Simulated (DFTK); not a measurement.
The system is HgF2.

```
CELL_PARAMETERS angstrom
0.00000 2.77000 2.77000
2.77000 0.00000 2.77000
2.77000 2.77000 0.00000
ATOMIC_POSITIONS crystal
Hg 0.00000 0.00000 0.00000
F 0.75000 0.75000 0.75000
F 0.25000 0.25000 0.25000
```

- Program: DFTK 0.8.2
- Task: single point
- Functional: PBEsol
- Potentials or basis: dojo.nc.sr.pbesol.v0_4_1.standard.upf (PBEsol)
- Cutoff: 1143 eV
- k mesh: 8 × 8 × 8
- Occupations: fermi-dirac, width 0.05 eV
- Spin: no spin polarisation

On this cell: pressure -0.4 GPa; largest force zero by symmetry; band gap on the k mesh 0.80 eV, direct.

The same run follows on a disturbed copy (atoms moved at random, drawn with an rms of 0.05 Å):

```
Hg F
1.0
     0.00000    2.77000    2.77000
     2.77000    0.00000    2.77000
     2.77000    2.77000    0.00000
Hg F
1 2
Direct
  0.98158 0.00135 0.00099
  0.75541 0.74849 0.74728
  0.25598 0.25760 0.24330
```

Q: What changes?

A: The energy moves by +5.5 meV/atom; pressure 0.0 GPa; largest force 0.355 eV/Å; band gap on the k mesh 0.77 eV, direct.

Forces in eV/Å, atoms in the order of the input:
```
Hg  -0.054  0.206  0.284
F    0.019 -0.112 -0.085
F    0.035 -0.093 -0.199
```

Stress tensor (GPa, compression positive):
```
 0.06 -0.07 -0.06
-0.07 -0.03  0.25
-0.06  0.25 -0.11
```

Caveats: spin-orbit coupling is left out, which moves the levels of the heavy elements.

Of two timed runs behind this (PBEsol single point; inputs of 3 atoms), the shorter took 7.9 min of wall time and the longer 33 min, on one thread of AMD EPYC 7571 or Intel Xeon 6975P-C (Granite Rapids). Launch command: `julia --threads=1 run.jl`. The hosts were shared with other jobs, which can slow a run.
